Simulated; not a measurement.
One run on GdRh (Pm-3m): spin–orbit coupling in one pass over the collinear state, moments along [001]

These are results of DFT, PBE, all-electron LAPW, Dirac equation with spin-orbit coupling, not measurements.

Command: `dft run input.yaml --threads 4 --pin off --max-ram 7168MiB --backend cpu --events-out ev --progress --plain --runs-dir out`

The folder start holds the state saved by an earlier run of the same cell (collinear, scalar-relativistic); this run solves the spinor bands once in its potential and doesn't iterate.

```yaml
crystal:
  lattice:
    - [3.435, 0.0, 0.0]
    - [0.0, 3.435, 0.0]
    - [0.0, 0.0, 3.435]
  atoms:
    - { symbol: Gd, position: [0.0, 0.0, 0.0], spin: 6.9, spin_axis: [0.0, 0.0, 1.0] }
    - { symbol: Rh, position: [0.5, 0.5, 0.5], spin: 0.2, spin_axis: [0.0, 0.0, -1.0] }
magnetization:
  noncollinear: true
  spin_orbit: true
kpoints:
  mp_grid: { grid: [6, 6, 6] }
scf:
  occupations: { method: fermi_dirac, width: 0.05 }
hamiltonian:
  xc: pbe
  pseudopotentials: { kind: all_electron, lapw: { basis_error: 0.00025 } }
output:
  eigenvalues: false
  hubbard: { sites: [{ species: Gd, l: f }, { species: Rh, l: d }] }
checkpoint:
  read: start
  post_process_only: true
```

Output:

```
Warning: checkpoint.read: spin treatment differs: saved collinear, current noncollinear; the saved charge density seeds this run and the saved magnetisation is carried along the axis that this deck's starting moments share; the saved density holds an absolute magnetisation of 7.5e0 μB; saved orbitals and DFT+U occupations are not carried
Warning: checkpoint.read: magnetization.spin_orbit differs: this deck has the coupling, and the saved state was converged under scalar relativity for Gd, Rh (and on the j-weighted average for any other species). The pass solves this deck's Hamiltonian once at the saved density, which is not self-consistent under the coupling. Its levels lack that density's response to the spin–orbit term and to th …
settings of this run that can trade accuracy for cost: output.eigenvalues: false. Do not mix this run's numbers with those of runs without the same settings; the input reference describes each key
Gd: projections on atomic orbitals take those of the free atom 1s2 2s2 2p6 3s2 3p6 3d10 4s2 4p6 4d10 4f7 5s2 5p6 5d1 6s2, of charge +0.00 (hamiltonian.pseudopotentials.projection_atoms)
Rh: projections on atomic orbitals take those of the free atom 1s2 2s2 2p6 3s2 3p6 3d10 4s2 4p6 4d8 5s1, of charge +0.00 (hamiltonian.pseudopotentials.projection_atoms)
LAPW: plane waves up to 8.414 Å⁻¹, error target 2.5e-4 eV per atom; Dirac's equation on spinors; Rh in spheres of 1.449 Å, 27 of its electrons in bands; Gd in spheres of 1.526 Å, 36 of its electrons in bands (how accurate: hamiltonian.pseudopotentials.lapw.basis_error, Limitations)
Engine: dft
Pseudopotentials: kind: all_electron
Pseudopotential: Gd, LAPW, valence charge 36, lapw/all_electron/dirac/gaussian/Gd, Dirac's equation, gaussian nucleus
Pseudopotential: Rh, LAPW, valence charge 27, lapw/all_electron/dirac/gaussian/Rh, Dirac's equation, gaussian nucleus
Functional definition: PBE
  parameter kappa = 0.804
  parameter beta = 0.06672455060314922
  exchange = pbe_x(kappa = kappa, mu = beta*pi^2/3)
  correlation = pbe_c(beta = beta)
Crystal: 2 atoms, lattice volume = 40.530 Å³
Basis set: ecut = 269.7397244076884 eV, 437 PW (Γ), exchange–correlation at level 2
Bands: 76, of which v1, the nominal top of the filled ones, is band 63 counted from 1 (62 counted from 0)
Symmetry: 8 space group operations + 8 with time reversal
Magnetic group: BNS 123.345 (UNI 1005), of the structure as read, at distance tolerance 3.4e-5 Å
k-points: 40 of 216 (time reversal used)
[...]
NSCF: frozen V_eff on 40 k-points
the basis was enlarged: its passes take 5.2 MiB over the memory plan, 4 of 4 planned eigensolver slots
SCF 1: post-processed at a frozen density that is not taken as self-consistent under this run
WARN: this state was not checked for a lower one beside it: the run's test of it (scf.lower_state_search) could not run behind this SCF: none is made under non-collinear spin (noncollinear)
post-processed at a frozen density that is not taken as self-consistent under this run (a non-self-consistent diagonalisation pass)
Frozen density: not held to its close: it was read across a difference from the run that saved it, as the warnings at the start of the run say
Magnetization: |M| = 6.8416 μB,  M = (-0.0000, +0.0000, +6.8416) μB
Absolute magnetization: 7.1745 μB (∫|m|)
  site 0: m = (+0.0000, +0.0000, +6.9443) μB, |m| = 6.9443 μB  (R = 1.53 Å)
  site 1: m = (+0.0000, +0.0000, -0.1634) μB, |m| = 0.1634 μB  (R = 1.45 Å)
Free energy (F): not given: this pass's two estimates of its total disagree by 1.355e-1 eV and its dr2_mag is 3.217e-4 eV, 1.358e-1 eV together, over the energy gate of 1.000e-4 eV (scf.convergence.dr2_threshold). Run an SCF of this deck for it, without checkpoint.post_process_only or, of a chain, under workflow.steps: [scf]
Harris-Foulkes:  -437152.114192 eV
Entropy (-TS):   -0.018589 eV (-9.295 meV/atom)
Fermi energy:    19.950168 eV
--- Occupation matrices: 2 shells (Löwdin-built; ε = 2.00e-2, provisional) ---
  Gd0 f_4F: site group Oh (m-3m)
  Gd0 f_4F spinor Tr n = 7.1198  λ = 0.012 0.014 0.015 0.017 0.019 0.022 0.031 0.998 0.998 0.998 0.998 0.999 0.999 0.999  [7× xz2 0.14 (T2u 0.43) G3/2u(0.56) | 7× x(x2-3y2) 0.14 (T1u 0.43) G3/2u(0.58)]
  Rh1 d_4D: site group Oh (m-3m)
  Rh1 d_4D spinor Tr n = 8.3771  λ = 0.739 0.740 0.801 0.801 0.867 0.870 0.886 0.887 0.892 0.894  [2× z2 0.49 (Eg 0.97) G3/2g(1.00) | 2× x2-y2 0.47 (Eg 0.93) G3/2g(1.00) | 6× xy 0.32 (T2g 0.97) G3/2g(0.67)]
  Tr n, λ and their labels are of the run-group-symmetrised matrices; stabiliser: 16 of 96 elements of G0×{1,Θ} (closed), max defect 3.7e-15 at τ = 4.2e-3
settings of this run that can trade accuracy for cost: output.eigenvalues: false. Do not mix this run's numbers with those of runs without the same settings; the input reference describes each key
```

Site moments (μB): Gd1 (0.00, 0.00, 6.94); Rh2 (0.00, 0.00, -0.16). Cell moment 6.84 μB.

Without U a semilocal functional puts the f levels too near the Fermi level, which can change moments and the order of magnetic states; site and cell moments are spin moments. In at least one run the program's final test of stability wasn't made or came to no verdict. With open f shells a run can end in a state that isn't the lowest. These are results for the start and cell typed. The real compound can order otherwise, in a larger cell, or not at all, since semilocal functionals at zero temperature often overstate magnetism.

It took 19 s on 4 threads of Arm Neoverse V1 (shared host), peak memory 0.97 GiB.
